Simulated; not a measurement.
BF3 on a (111) slab of Au (Fm-3m (No. 225)), 3 planes, outer planes Au (top) and Au (bottom), 1 a cell of 29.2 Å², relaxed and still whole (its atoms last):

```yaml
crystal:
  lattice:
    - [5.80279, 0.00000, 0.00000]
    - [-2.90140, 5.02536, 0.00000]
    - [0.00000, 0.00000, 22.73796]
  atoms:
    - { symbol: Au, position: [0.33333, 0.16667, 0.35183] }
    - { symbol: Au, position: [0.33333, 0.66667, 0.35183] }
    - { symbol: Au, position: [0.83333, 0.16667, 0.35183] }
    - { symbol: Au, position: [0.83333, 0.66667, 0.35183] }
    - { symbol: Au, position: [0.66664, 0.33332, 0.46170] }
    - { symbol: Au, position: [0.66668, 0.83336, 0.46170] }
    - { symbol: Au, position: [0.16667, 0.33333, 0.46146] }
    - { symbol: Au, position: [0.16668, 0.83332, 0.46170] }
    - { symbol: Au, position: [0.99993, 0.49980, 0.57129] }
    - { symbol: Au, position: [0.00020, 0.00013, 0.57129] }
    - { symbol: Au, position: [0.49987, 0.50007, 0.57129] }
    - { symbol: Au, position: [0.50000, 0.00000, 0.57184] }
    - { symbol: B, position: [0.16667, 0.33333, 0.72113] }
    - { symbol: F, position: [0.95339, 0.09243, 0.72158] }
    - { symbol: F, position: [0.13905, 0.54661, 0.72158] }
    - { symbol: F, position: [0.40757, 0.36095, 0.72158] }
```

The calculation used an electronic-structure code, DFT PBE+D3(BJ), scalar-relativistic, plane waves, PAW. Cutoff 420 eV; k points 4×4×1 on the computed 16-atom cell (Γ-centred); Gaussian smearing, width 0.10 eV; no spin polarisation. The cell repeats along c with a dipole correction in the vacuum.

It binds with 0.24 eV a molecule against the clean slab and the free molecule (no zero-point or thermal terms); its shortest contact is F–Au 3.49 Å. Take first-order desorption with no barrier to adsorption, no reaction on the face and an assumed prefactor of 10^13 s⁻¹.

Question: How long does a molecule stay at 473 K?

Answer: τ = ν⁻¹·exp(E/k_BT) with k_BT = 0.0408 eV: E/k_BT = 5.9, so τ ≈ 4×10^-11 s. At about one hit a site a second (10⁻⁶ mbar) the coverage is near τ × 1 s⁻¹, so a layer needs more than atmospheric pressure.

Question: Where does its peak lie in a desorption experiment heated at 1 K/s?

Answer: The peak obeys E/(k_B·T_p²) = (ν/β)·exp(−E/k_BT_p). Solving gives T_p ≈ 90 K (E/k_BT_p = 31.0). An error of 0.1 eV in E moves it by about 37 K, and larger molecules have larger prefactors, which lowers it.

Question: Is this physisorption or chemisorption?

Answer: The tightest contact, B–Au 3.80 Å, is 1.73 times the sum of covalent radii, and deformation and lateral interaction add up to -0.01 eV; under 0.01 e cross the plane between them. This is physisorption.

Wall time of the runs, where recorded: PBE+D3(BJ) single point (3 runs, 4 to 16 atoms), 0.59 to 3.9 s each; PBE+D3(BJ) cell relaxation, 4 s; PBE+D3(BJ) relaxation (4 runs, 4 to 16 atoms), 15 to 79 s each. They ran on 4 threads of various AMD EPYC, Arm Neoverse and Intel Xeon processors. Launch command of the longest: `dft run input.yaml --threads 4 --pin off --max-ram 10240MiB --backend cpu --events-out ev --progress --plain --runs-dir out`. Each time covers all that its run computed. The hosts were shared, and the program was a development build.
